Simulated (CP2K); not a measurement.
Input of a CP2K 2026.2 run:

File si2ni_scf.inp:

```
&GLOBAL
  PROJECT si2ni_scf
  RUN_TYPE ENERGY_FORCE
  PRINT_LEVEL LOW
&END GLOBAL
&FORCE_EVAL
  METHOD QS
  STRESS_TENSOR ANALYTICAL
  &DFT
    BASIS_SET_FILE_NAME BASIS_MOLOPT_UCL
    BASIS_SET_FILE_NAME BASIS_MOLOPT_UZH
    POTENTIAL_FILE_NAME GTH_POTENTIALS
    UKS T
    MULTIPLICITY 3
    &MGRID
      CUTOFF 600
      REL_CUTOFF 60
      NGRIDS 5
    &END MGRID
    &QS
      METHOD GPW
      EPS_DEFAULT 1.0E-10
    &END QS
    &KPOINTS
      SCHEME MONKHORST-PACK 9 9 9
      GAMMA_CENTERED T
      SYMMETRY T
      SYMMETRY_BACKEND SPGLIB
    &END KPOINTS
    &SCF
      SCF_GUESS ATOMIC
      EPS_SCF 1.0E-6
      MAX_SCF 150
      ADDED_MOS 15 17
      CHOLESKY OFF
      EPS_EIGVAL 1.0E-7
      &DIAGONALIZATION ON
        ALGORITHM STANDARD
      &END DIAGONALIZATION
      &MIXING ON
        METHOD PULAY_MIXING
        ALPHA 0.4
        BETA 1.5
        NBUFFER 6
      &END MIXING
      &SMEAR ON
        METHOD FERMI_DIRAC
        ELECTRONIC_TEMPERATURE [K] 580.226
      &END SMEAR
    &END SCF
    &XC
      &XC_FUNCTIONAL
        &PBE
          PARAMETRIZATION PBESOL
        &END PBE
      &END XC_FUNCTIONAL
    &END XC
    &PRINT
      &KPOINTS ON
      &END KPOINTS
      &MULLIKEN ON
      &END MULLIKEN
      &MO ON
        ENERGIES T
        OCCUPATION_NUMBERS T
        &EACH
          QS_SCF 0
        &END EACH
        ADD_LAST NUMERIC
      &END MO
      &LOWDIN ON
      &END LOWDIN
      &HIRSHFELD ON
        SHAPE_FUNCTION DENSITY
      &END HIRSHFELD
    &END PRINT
  &END DFT
  &SUBSYS
    &CELL
      ABC 3.8226192591 3.8226192591 3.8226192590
      ALPHA_BETA_GAMMA 60.0000000005 60.0000000003 60.0000000008
      PERIODIC XYZ
    &END CELL
    &COORD
      SCALED
      Ni  0.0000000000 0.0000000000 0.0000000000
      Si  0.7500000000 0.7500000000 0.7500000000
      Si  0.2500000000 0.2500000000 0.2500000000
    &END COORD
    &KIND Ni
      BASIS_SET TZVP-MOLOPT-SR-GTH-q18
      POTENTIAL GTH-PBE-q18
      MAGNETIZATION 1.0
    &END KIND
    &KIND Si
      BASIS_SET TZVP-MOLOPT-PBE-GTH-q4
      POTENTIAL GTH-PBE-q4
      POTENTIAL_FILE_NAME POTENTIAL_UZH
    &END KIND
    &PRINT
      &ATOMIC_COORDINATES ON
      &END ATOMIC_COORDINATES
      &CELL ON
      &END CELL
      &SYMMETRY ON
      &END SYMMETRY
    &END PRINT
  &END SUBSYS
  &PRINT
    &FORCES ON
    &END FORCES
    &STRESS_TENSOR ON
    &END STRESS_TENSOR
  &END PRINT
&END FORCE_EVAL
```

Potentials or basis: GTH_POTENTIALS Ni GTH-PBE-q18; POTENTIAL_UZH Si GTH-PBE-q4; TZVP-MOLOPT-SR-GTH, TZVP-MOLOPT-PBE-GTH basis.

The run is started by

```sh
$ OMP_NUM_THREADS=1 cp2k.psmp -i si2ni_scf.inp -o si2ni_scf.out
```

Q: Estimate the Hirshfeld charges.

A: Ni -0.20; Si +0.10 e.

Q: Estimate the Mulliken charges.

A: Ni -1.22; Si +0.61 e.

Q: Estimate the pressure.

A: 0.4 GPa.

Caveat: the potentials were made for another functional, which shifts forces and pressure; the basis of atomic orbitals isn't converged, which shifts pressures, moduli and gaps.

The PBEsol single point behind this (3 atoms in its input) took 2.8 min on one thread of Arm Neoverse V1. The host was shared with other jobs.
